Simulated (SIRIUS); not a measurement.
Runs of SIRIUS 7.12.0 on SiF4. The typed cell holds 5 atoms: a = 4.656 Å, b = 4.670 Å, c = 4.642 Å, α = 109.41°, β = 110.07°, γ = 108.49°. 

| level | gap on the mesh (eV) | pressure (GPa) | largest force (eV/Å) |
| --- | --- | --- | --- |
| PBEsol | 6.75 | 0.6 | 5.75 |
| WC | 6.87 | (c) | 5.75 |
| BLYP | 6.84 | 3.1 | 5.65 |
| RPBE | 6.99 | 3.2 | (b) |
| PW91 | 6.87 | 1.7 | 5.71 |
| LDA | 6.50 | -1.0 | 5.74 |
| B97-D | (d) | 1.8 | 5.67 |
| xPBE | (a) | 2.4 | 5.69 |

Alike in all rows: task single point; potentials or basis PseudoDojo 0.4.1 PBE standard (scalar relativistic); no spin polarisation; cell all atoms moved at random; k mesh 3 × 3 × 3; cutoff (eV) 1152; smearing fermi-dirac 0.05 eV; the mesh is coarse, so values aren't converged.

**Question.** Fill in the values left out.

**Answer.** (a) 6.89; (b) 5.72; (c) 0.9; (d) 7.27.

Caveats: all runs use coarse meshes; the potentials were made for another functional, which shifts forces and pressure; an odd mesh through Γ misses points on the zone boundary, where band edges often lie.

Runs at the PBE level aren't shown here.

Time and hardware: 8 timed runs behind this (inputs of 5 atoms) took 38 to 41 s of wall time each (median 39 s), on 4 threads of Intel Xeon Platinum 8175M (Skylake/Cascade Lake). Among them: LDA single point, 38 s; PW91 single point, 41 s. The times give a sense of scale, and aren't a controlled comparison. The hosts were shared with other jobs.
